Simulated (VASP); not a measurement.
**KNbO3 under changes of volume**

One of the cells (13.235 Å³/atom); the others are scaled copies at fixed shape and fractional positions:

```xyz
5
Lattice="4.0225 0.0000 0.0000 0.0000 4.0225 0.0000 0.0000 0.0000 4.0899" Properties=species:S:1:pos:R:3 pbc="T T T"
Nb    2.0112    2.0112    2.0450
K     0.0000    0.0000    0.0736
O     0.0000    2.0112    2.2086
O     2.0112    0.0000    2.2086
O     2.0112    2.0112    0.1800
```

Measurements of this composition are mostly on another form, of space group No. 38.

```yaml
Program: VASP 6.6.1
Functional: PBE
Potentials_or_basis: VASP PAW PBE potentials, release 64 (Nb_sv, K_sv, O)
Cutoff: 520 eV
k_mesh: 7 × 7 × 7
Occupations: fermi-dirac, width 0.05 eV
Spin: no spin polarisation
```

```csv
volume (Å³/atom),energy over the lowest point (meV/atom),pressure (GPa),gap on the mesh (eV),largest force (eV/Å)
12.197,49.45,16.3,1.79,1.101
12.457,26.64,11.5,1.75,0.754
12.716,11.30,7.1,1.70,0.430
13.235,0.00,-0.3,1.62,0.152
13.495,2.75,-3.4,1.57,0.414
13.754,?,?,?,?
```

Q: What does the run at 13.754 Å³/atom give?

A: Energy over the lowest point 10.35 meV/atom; pressure -6.3 GPa; gap on the mesh 1.53 eV; largest force 0.658 eV/Å.

Worked out: A Birch-Murnaghan fit of order 3 (a polynomial in V^(-2/3)) to the other rows has its minimum at 13.23 Å³/atom with B0 = V·E''(V) = 170 GPa and B' = 4.4 at fixed shape and positions, which overstates the stiffness. It gives 10.36 meV/atom at 13.754 Å³/atom, against the run's 10.35, and -dE/dV = -6.1 GPa, against -6.3. A straight line through the other rows of the gap, of slope -2.16 eV per unit of ln V, extrapolates to 1.53 eV, against the run's 1.53.

Energies are extrapolated to zero smearing.

Caveats: an odd mesh through Γ misses points on the zone boundary, where band edges often lie; forces of over 1 eV/Å show positions far from the minimum, so gaps and moduli don't describe the material at rest (some runs). Spin-orbit coupling on Nb is left out.

Cost: 6 timed runs behind this (PBE equation of state; inputs of 5 atoms) took 32 to 37 s of wall time each (median 35 s), on one MPI rank of Intel Xeon 6975P-C (Granite Rapids). Launch command: `mpirun -np 1 vasp_std > vasp.out`. The hosts were shared with other jobs.
